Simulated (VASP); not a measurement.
Write the native input for VASP 6.6.1 that does the following.

| Property | Result |
| --- | --- |
| Task | relaxation of cell and atoms |
| Functional | PBE |
| Potentials or basis | VASP PAW PBE potentials, release 64 (Yb, H) |
| Cutoff | 600 eV |
| k mesh | 6 × 6 × 6 |
| Occupations | gaussian, width 0.1 eV |
| Spin | no spin polarisation |
| Dipole correction | no |
| Further INCAR settings | ALGO = Normal; EDIFF = 1e-06; IBRION = 2; EDIFFG = -0.04; NSW = 90; ISIF = 3 |

The structure of YbH3 lies in POSCAR:

```
YbH3
1.0
    0.0000000000      2.6049709300      2.6049709300
    2.6049709300      0.0000000000      2.6049709300
    2.6049709300      2.6049709300      0.0000000000
Yb H
1 3
Direct
    0.0000000000      0.0000000000      0.0000000000
    0.7500000000      0.7500000000      0.7500000000
    0.2500000000      0.2500000000      0.2500000000
    0.5000000000      0.5000000000      0.5000000000
```

The cell comes from a database or a generator and needn't be the stable form of this composition.

These files were run (other wordings do the same):

INCAR

```
SYSTEM = YbH3
ALGO     = Normal         ! electronic algorithm
EDIFF    = 1E-6           ! SCF threshold, eV
EDIFFG   = -0.04          ! ionic threshold
ENCUT    = 600            ! plane-wave cutoff, eV
GGA      = PE             ! functional
IBRION   = 2              ! ionic algorithm
ISIF     = 3              ! what is computed and relaxed
ISMEAR   = 0              ! smearing method
LASPH    = .TRUE.         ! aspherical terms in the spheres
LCHARG   = .FALSE.        ! write CHGCAR
LREAL    = .FALSE.        ! projectors in reciprocal space
LWAVE    = .FALSE.        ! write WAVECAR
NELM     = 60             ! most SCF steps
NSW      = 90             ! ionic steps
PREC     = Accurate       ! precision mode
SIGMA    = 0.1            ! smearing width, eV
```

KPOINTS

```
k-points
0
G
  6 6 6
  0 0 0
```

Potentials or basis: VASP PAW PBE potentials, release 64 (Yb, H).

The run is started by

```bash
$ cat potpaw_PBE.64/Yb/POTCAR potpaw_PBE.64/H/POTCAR > POTCAR
$ mpirun -np 1 vasp_std > vasp.out
```

It gave:

The relaxed volume is 8.20 Å³/atom. The relaxed cell is a = 3.593 Å, b = 3.593 Å, c = 3.593 Å, α = 60.00°, β = 60.00°, γ = 60.00°, the space group after relaxing (to 0.05 Å) is Fm-3m (No. 225) and the energy gained by relaxing is 11.2 meV/atom. The ionic steps are 4, the pressure after relaxing is 0.3 GPa and the band gap on the k mesh is none (metal or under the smearing width).

Caveat: without U or exact exchange the f levels are misplaced, which can close gaps and shift moments and volumes.

Run time: 3.4 min on 1 thread of AMD EPYC 7R43 64-Core Processor (Zen 3) (shared host), peak memory 0.17 GiB.
